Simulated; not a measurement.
Debugging an equation of state with a fit of GaIr, space group Pm-3m (unnamed code through its Python package).

Script `eos_gair.py`:
```python
# -*- coding: utf-8 -*-
'''Energy against volume for GaIr, with a fit.'''

from dataclasses import dataclass

import dft as az
import numpy as np
from pymatgen.analysis.eos import EOS


@dataclass(frozen=True)
class Settings:
    smearing: str = 'cold'
    sigma: float = 0.1
    xc: str = 'PBE'
    mesh: tuple[int, ...] = (8, 8, 8)


cfg = Settings()

VECTORS = np.array([
    [3.004, 0.0, 0.0],
    [0.0, 3.004, 0.0],
    [0.0, 0.0, 3.004],
])
SITES = [
    ('Ga', [0.0, 0.0, 0.0]),
    ('Ir', [0.5, 0.5, 0.5]),
]


def crystal_on(cell):
    crystal = az.Crystal(lattice=az.Lattice.of(cell))
    for symbol, position in SITES:
        crystal = crystal.atom(symbol, position)
    return crystal


def main():
    # scale the volume, keep shape and fractions
    volumes, energies, pressures = [], [], []
    for scale in np.linspace(0.92, 1.08, 7):
        cell = VECTORS * scale ** (1 / 3)
        setup = (
            crystal_on(cell).calculation()
            .basis(19 * az.Ha)
            .occupations(cfg.smearing, width=cfg.sigma)
            .functional(cfg.xc)
            .kpoints(*cfg.mesh)
        )
        rep = setup.run(threads=1, backend='cpu').report
        volumes.append(abs(np.linalg.det(cell)) / len(SITES))
        energies.append(rep['free_energy_ev'] / len(SITES))
        pressures.append(np.trace(rep['stress_gpa']) / 3)
        print(f'V = {volumes[-1]:8.4f} A^3/atom  F = {energies[-1]:.5f} eV/atom  P = {pressures[-1]:8.3f} GPa')

    for form in ['birch_murnaghan', 'murnaghan', 'pourier_tarantola']:
        fit = EOS(eos_name=form).fit(volumes, energies)
        print(f'{form:18s} V0 {fit.v0:8.4f} A^3/atom  B0 {fit.b0_GPa:7.1f} GPa  B1 {fit.b1:5.2f}')


if __name__ == '__main__':
    main()
```

Output of `python eos_gair.py`:
```text
Traceback (most recent call last):
  File "eos_gair.py", line 63, in <module>
    main()
    ~~~~^^
  File "eos_gair.py", line 54, in main
    pressures.append(np.trace(rep['stress_gpa']) / 3)
                              ~~~^^^^^^^^^^^^^^
KeyError: 'stress_gpa'
```

What is wrong, and how is it mended?

The fault: the script reads a product that it never asked for. Mended:

```diff
--- before
+++ after
@@ -49,2 +49,3 @@
             .kpoints(*cfg.mesh)
+            .stress()
         )
```

With that change:

Output of `python eos_gair.py`:
```text
V =  12.4697 A^3/atom  F = -7859.32025 eV/atom  P =   41.556 GPa
V =  12.8312 A^3/atom  F = -7859.40153 eV/atom  P =   30.766 GPa
V =  13.1926 A^3/atom  F = -7859.46014 eV/atom  P =   21.403 GPa
V =  13.5541 A^3/atom  F = -7859.49905 eV/atom  P =   13.303 GPa
V =  13.9155 A^3/atom  F = -7859.52102 eV/atom  P =    6.346 GPa
V =  14.2770 A^3/atom  F = -7859.52842 eV/atom  P =    0.366 GPa
V =  14.6384 A^3/atom  F = -7859.52330 eV/atom  P =   -4.777 GPa
birch_murnaghan    V0  14.3007 A^3/atom  B0   218.2 GPa  B1  4.82
murnaghan          V0  14.3007 A^3/atom  B0   219.3 GPa  B1  4.55
pourier_tarantola  V0  14.3005 A^3/atom  B0   216.6 GPa  B1  5.24
```

Caveats:
- Absolute energies stand on the zero of these potentials, so only differences at equal settings mean something.
- The run is spin-unpolarised.
- For a metal this k-point mesh is coarse: on a finer one energies can move by several to tens of meV an atom and pressures by half a GPa or more, differences at one mesh by less.
- Pressure is positive in compression.
- Spin-orbit coupling, which matters for elements this heavy, is left out.
- At these settings the cell as given stands under about 13 GPa, so it isn't at this functional's equilibrium volume.
- The starting cell is as deposited in a crystallographic database; the results hold for this polymorph, which needn't be the stable one.
- It ran for 8 s on 1 thread of AMD EPYC 7R13 Processor (Zen 3) (shared host), peak memory 0.49 GiB.

(A comment or docstring line of the script was reworded after the run, the code is as it ran; lines on the test bed's own set-up are left out of the output.)
